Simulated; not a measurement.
**Computed properties of HfRu**

```xyz
2
Lattice="3.2251 0.0000 0.0000 0.0000 3.2251 0.0000 0.0000 0.0000 3.2251" Properties=species:S:1:pos:R:3 pbc="T T T"
Hf    0.0000    0.0000    0.0000
Ru    1.6126    1.6126    1.6126
```

Atoms are numbered in the order listed.

Structure from Materials Project entry mp-2802 (possibly hypothetical), not relaxed further.

No spin–orbit coupling, which matters for the heavy atoms here.

All numbers are computed: DFT, LDA, all-electron LAPW, scalar-relativistic; DFT, LDA, PAW with the program's default frozen-core files, scalar-relativistic.

For LAPW: a Γ-centred 10×10×10 k mesh, Fermi–Dirac smearing of 0.05 eV, basis error target 1 meV/atom, no spin polarisation. PAW takes a cutoff of 420 eV at this cell (files made with PBE, cores remade for this functional). The runs share mesh, smearing and spin set-up. Values come from LAPW unless marked.

```
Density of states at the Fermi level (0.2 eV bin)                                                                      : 0.37 states/eV per cell
Löwdin charges (with 0.14 e of the cell spilling out of the atomic basis, so their sizes and signs hang on that basis) : Hf1 0.22, Ru2 -0.08 e
Band gap                                                                                                               : none: bands cross the Fermi level, a metal
Volume per atom                                                                                                        : 113.2 bohr³
```

Task: Predict this quantity. Pressure at this cell.

Result: -8.50 GPa.

Task: Bader charges (from the PAW run): what does the calculation give?

Result: Hf1 +1.35, Ru2 -1.35 e.

Of two timed runs behind this (inputs of 2 atoms), the shorter took 25 s of wall time and the longer 61 s, on one thread (processor not recorded). The program was a development build.
